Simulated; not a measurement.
Level of theory: DFT PBE+D3(BJ), scalar-relativistic, plane waves, PAW. Settings: cutoff 420 eV, Γ-centred meshes spaced at most about 0.3 Å⁻¹, and about 0.25 Å⁻¹ or finer for metals (2π included), Gaussian smearing. No spin polarisation.

These are static total energies at zero pressure.

Two forms of InAs were relaxed alike.

A.

```cif
data_structure
_symmetry_space_group_name_H-M 'F-43m'
_symmetry_Int_Tables_number 216
_cell_length_a 6.1122
_cell_length_b 6.1122
_cell_length_c 6.1122
_cell_angle_alpha 90.000
_cell_angle_beta 90.000
_cell_angle_gamma 90.000
_cell_volume 228.34
loop_
_atom_site_label
_atom_site_type_symbol
_atom_site_symmetry_multiplicity
_atom_site_Wyckoff_symbol
_atom_site_fract_x
_atom_site_fract_y
_atom_site_fract_z
_atom_site_occupancy
In1 In 4 d 0.25000 0.25000 0.75000 1
As1 As 4 a 0.00000 0.00000 0.00000 1
```

B.

```cif
data_structure
_symmetry_space_group_name_H-M 'P-6m2'
_symmetry_Int_Tables_number 187
_cell_length_a 4.7312
_cell_length_b 4.7312
_cell_length_c 2.9109
_cell_angle_alpha 90.000
_cell_angle_beta 90.000
_cell_angle_gamma 120.000
_cell_volume 56.43
loop_
_atom_site_label
_atom_site_type_symbol
_atom_site_symmetry_multiplicity
_atom_site_Wyckoff_symbol
_atom_site_fract_x
_atom_site_fract_y
_atom_site_fract_z
_atom_site_occupancy
In1 In 1 a 0.00000 0.00000 0.00000 1
As1 As 1 e 0.66667 0.33333 0.00000 1
```

Question: Which is lower in energy, and by how much?

Answer: A is lower, by 0.39 eV/atom. A has the zinc blende type, space group F-43m (No. 216), 28.5 Å³/atom and no gap on its mesh; B has space group P-6m2 (No. 187), 28.2 Å³/atom and no gap. Counting As atoms around In (those within 1.25 times the shortest such distance or 1.15 times the sum of covalent radii), A has In 4 and B has In 3. Origin: A, reached from a cell as deposited in COD, among other starts; B, invented.

The zero gap of F-43m may come from the functional, which often closes small gaps. Cells relaxed within their symmetry can be saddle points.
